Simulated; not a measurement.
# LaRu3Si2 (P6_3/mcm, relaxed from a LaSi2Ru3-type start): other levels of theory at one geometry

How much do the gap and the pressure of LaRu3Si2 (P6_3/mcm, relaxed from a LaSi2Ru3-type start) depend on the functional and spin–orbit coupling?

Program: an electronic-structure code. Level of theory: DFT at several levels, plane waves, PAW. These are calculated values, not measurements.

1 further run of the same task is left out (for a known fault of the program).

## 1. The starting structure

It takes space group P6_3/mcm (No. 193, hexagonal). Conventional cell: a = 5.653 Å, b = 5.653 Å, c = 7.272 Å, α = 90.00°, β = 90.00°, γ = 120.00°. La (site symmetry -3m) is surrounded by 6 Si at 3.26 Å and 12 Ru at 3.26 to 3.46 Å and 2 La at 3.64 Å. Around Si (site symmetry 32) lie 6 Ru at 2.45 Å and 3 La at 3.26 Å. Ru (site symmetry m2m) has 4 Si at 2.45 Å as nearest neighbours.

As a file:

```
CELL_PARAMETERS angstrom
5.65283 0.00000 0.00000
-2.82642 4.89550 0.00000
0.00000 0.00000 7.27250
ATOMIC_POSITIONS crystal
La 0.00000 0.00000 0.00000
La 0.00000 0.00000 0.50000
Si 0.33333 0.66667 0.00000
Si 0.66667 0.33333 0.50000
Si 0.66667 0.33333 0.00000
Si 0.33333 0.66667 0.50000
Ru 0.47962 0.00000 0.25000
Ru 0.47962 0.47962 0.75000
Ru 0.00000 0.47962 0.25000
Ru 0.52038 0.00000 0.75000
Ru 0.52038 0.52038 0.25000
Ru 0.00000 0.52038 0.75000
```

An earlier run at PBE left this cell at 16.771 Å³/atom and 0.00 GPa (6×6×4 mesh), metallic.

Levels to run: PBE+SOC; r²SCAN; PBEsol; LDA. Hardware: 4 threads of AMD EPYC 7R43 (Zen 3), shared host.

## 2. PBE+SOC

Contents of input.yaml:

```yaml
crystal:
  lattice:
    - [5.6528313448, 0.0, 0.0]
    - [-2.8264156725, 4.8954955479, 0.0]
    - [0.0, 0.0, 7.272498097]
  atoms:
    - { symbol: La, position: [0.0, 0.0, 0.0] }
    - { symbol: La, position: [0.0, 0.0, 0.5] }
    - { symbol: Si, position: [0.3333333333, 0.6666666667, 0.0] }
    - { symbol: Si, position: [0.6666666667, 0.3333333333, 0.5] }
    - { symbol: Si, position: [0.6666666667, 0.3333333333, 0.0] }
    - { symbol: Si, position: [0.3333333333, 0.6666666667, 0.5] }
    - { symbol: Ru, position: [0.4796221098, 1.0, 0.25] }
    - { symbol: Ru, position: [0.4796221098, 0.4796221098, 0.75] }
    - { symbol: Ru, position: [0.0, 0.4796221098, 0.25] }
    - { symbol: Ru, position: [0.5203778902, 0.0, 0.75] }
    - { symbol: Ru, position: [0.5203778902, 0.5203778902, 0.25] }
    - { symbol: Ru, position: [1.0, 0.5203778902, 0.75] }
basis:
  ecutwfc: 420
  ecutrho_ratio: 4
kpoints:
  mp_grid: { grid: [6, 6, 4] }
hamiltonian:
  xc: pbe
scf:
  occupations: { method: gaussian, width: 0.05 }
output:
  forces: true
  stress: true
  eigenvalues: true
  populations: true
  hubbard: { sites: [{ species: La, l: f }] }
  dos: { projected: true, de: 0.02 }
  write_density: true
  write_potential: true
  elf: true
  volumetric_format: npy
magnetization:
  noncollinear: true
  spin_orbit: true
```

The run is started by

```sh
$ dft run input.yaml --threads 4 --pin off --max-ram 8192MiB --backend cpu --events-out ev --progress --plain --runs-dir out
```

After this run come: r²SCAN; PBEsol; LDA.

Q: Predict the outcome of this session. Wanted: for each run, pressure.

The runs gave:

| level | mesh | gap on the mesh (eV) | pressure (GPa) | time |
| --- | --- | --- | --- | --- |
| PBE | 6×6×4 | metal | 0.0 | 56 s* |
| LDA | 6×6×4 | metal | -9.2 | 11 s |
| PBEsol | 6×6×4 | metal | -5.7 | 15 s |
| PBE+SOC | 6×6×4 | metal | 0.1 | 2.2 min* |
| r²SCAN | 6×6×4 | metal | -2.6 | 20 s |

Times are on 4 threads of AMD EPYC 7R43 (Zen 3), shared host. * Includes bands or densities of states.

The pressure runs from -9.2 GPa (LDA) to 0.1 GPa (PBE+SOC); a negative pressure means that level wants a smaller cell, a positive one a larger cell. Every level gives a metal. Total energies of different levels have different zeros and can't be compared.
